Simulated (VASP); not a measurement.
## MgRh: equation of state with PBE

The system is MgRh.

```
Rh Mg
1.0
     3.09920    0.00000    0.00000
     0.00000    3.09920    0.00000
     0.00000    0.00000    3.09920
Rh Mg
1 1
Direct
  0.50000 0.50000 0.50000
  0.00000 0.00000 0.00000
```

```json
{
  "Program": "VASP 6.6.1",
  "Task": "equation of state",
  "Functional": "PBE",
  "Potentials or basis": "VASP PAW PBE potentials, release 64 (Rh_pv, Mg)",
  "Cutoff": "520 eV",
  "k mesh": "9 × 9 × 9",
  "Occupations": "fermi-dirac, width 0.05 eV",
  "Spin": "no spin polarisation",
  "Further INCAR settings": "ALGO = Normal; EDIFF = 1e-07; NBANDS = 16"
}
```

The equilibrium volume is 15.20 Å³/atom and the bulk modulus is 117 GPa. The pressure derivative of the bulk modulus is 4.6.

Energy against volume, from the lowest point:
```tsv
volume (Å³/atom)	energy (meV/atom)
13.991	40.98
14.289	22.42
14.586	9.81
14.884	2.52
15.182	0.00
15.479	1.76
15.777	7.37
```

All runs of the series together: 67 s on 1 thread of Intel(R) Xeon(R) Platinum 8488C (Sapphire Rapids), with other jobs on the host.

PBE usually gives volumes a little too large and moduli too small. Zero-point motion and thermal expansion aren't in these numbers.
